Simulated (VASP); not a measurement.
Set up this calculation in VASP 6.6.1, as the native input.

```yaml
Task: single point
Functional: PBE
Potentials_or_basis: VASP PAW PBE potentials, release 64 (Si, Fe)
Cutoff: 520 eV
k_mesh: 13 × 13 × 1
Occupations: gaussian, width 0.1 eV
Spin: no spin polarisation
Dipole_correction: yes
Further_INCAR_settings: ALGO = Fast; EDIFF = 1e-06; NBANDS = 34
```

The structure of FeSi2 lies in POSCAR:

```
FeSi2
1.0
    2.7028444333      0.0000000000      0.0000000000
    0.0000000000      2.7028444333      0.0000000000
    0.0000000000      0.0000000000     28.0770836853
Si Fe
6 3
Direct
    0.5000000000      0.5000000000      0.2613441683
    0.5000000000      0.5000000000      0.3655920412
    0.5000000000      0.5000000000      0.4496994987
    0.5000000000      0.5000000000      0.5503005004
    0.5000000000      0.5000000000      0.6344079577
    0.5000000000      0.5000000000      0.7386558314
    0.0000000000      0.0000000000      0.3186501515
    0.0000000000      0.0000000000      0.5000000017
    0.0000000000      0.0000000000      0.6813498491
```

The cell isn't the ideal one: (0 0 1) slab, atoms relaxed.

The input as run:

INCAR

```
PREC = Accurate
ENCUT = 520
EDIFF = 1E-6
ISMEAR = 0
SIGMA = 0.1
LREAL = F
LASPH = T
NELM = 100
ALGO = Fast
ISIF = 2
LWAVE = F
LCHARG = F
LDIPOL = T
IDIPOL = 3
DIPOL = 0.5 0.5 0.500
GGA = PE
NBANDS = 34
```

KPOINTS

```
Automatic mesh
0
Gamma
  13 13 1
```

Potentials or basis: VASP PAW PBE potentials, release 64 (Si, Fe).

Launch:

```sh
$ cat potpaw_PBE.64/Si/POTCAR potpaw_PBE.64/Fe/POTCAR > POTCAR
$ mpirun -np 1 vasp_std > vasp.out
```

Results of the run:

| Property | Result |
| --- | --- |
| Largest force | 0.031 eV/Å |
| Band gap on the k mesh | none (metal or under the smearing width) |

Wall time 3.4 min on 1 thread of AMD EPYC 9R45 96-Core Processor (Zen 5), on a shared host, peak memory 0.35 GiB.
